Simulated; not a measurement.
Density of states of CaF2 (Fm-3m, a = 5.510 Å, b = 5.510 Å, c = 5.510 Å, α = 90.00°, β = 90.00°, γ = 90.00°), in states per eV and primitive cell, averaged over bins of 0.5 eV. Level of theory: DFT PBE, scalar-relativistic, plane waves, PAW.

Settings: cutoff 420 eV, Γ-centred mesh 8×8×8 on the computed 3-atom cell, Gaussian smearing of 0.02 eV; no spin polarisation.

The cell is relaxed at this level. The states (both spins) are summed by tetrahedra on a 12×12×12 mesh at the self-consistent density. Energies are bin centres; the table starts no lower than −8 eV and ends at 6 eV, or lower where the solved bands end.

The gap is 7.14 eV at this level, with the zero inside it.

```
E − E_F (eV) total F 2p Ca 4s F 2s Ca 3p
       -6.00   0.90  0.82   0.06  0.00   0.00
       -5.50   5.96  5.69   0.09  0.01   0.04
       -5.00   5.00  4.79   0.07  0.01   0.03
       -4.50   4.17  4.04   0.03  0.01   0.02
       -4.00   7.37  7.24   0.01  0.00   0.02
       -3.50   0.60  0.60   0.00  0.00   0.00
       -3.00   0.00  0.00   0.00  0.00   0.00
       -2.50   0.00  0.00   0.00  0.00   0.00
       -2.00   0.00  0.00   0.00  0.00   0.00
       -1.50   0.00  0.00   0.00  0.00   0.00
       -1.00   0.00  0.00   0.00  0.00   0.00
       -0.50   0.00  0.00   0.00  0.00   0.00
        0.00   0.00  0.00   0.00  0.00   0.00
        0.50   0.00  0.00   0.00  0.00   0.00
        1.00   0.00  0.00   0.00  0.00   0.00
        1.50   0.00  0.00   0.00  0.00   0.00
        2.00   0.00  0.00   0.00  0.00   0.00
        2.50   0.00  0.00   0.00  0.00   0.00
        3.00   0.00  0.00   0.00  0.00   0.00
        3.50   0.01  0.00   0.01  0.00   0.00
        4.00   0.09  0.00   0.07  0.02   0.00
        4.50   0.74  0.03   0.17  0.03   0.00
        5.00   2.76  0.08   0.43  0.05   0.00
        5.50   2.17  0.02   0.12  0.02   0.00
```

The columns after the total are the Löwdin projections on the occupied valence shells of the potentials. The rest of the total lies in shells that are empty in the free atom, which aren't projected, and between the atoms.

Time and hardware: 3 timed runs behind this took 3.8 to 13 s of wall time each, on one thread of Intel Xeon Platinum 8375C (Ice Lake), where recorded. Among them: PBE single point, 13 s. Launch command of the longest: `dft run input.yaml --threads 1 --pin off --max-ram 2560MiB --backend cpu --events-out ev --progress --plain --runs-dir out`. Some hosts were shared, and the program was a development build.
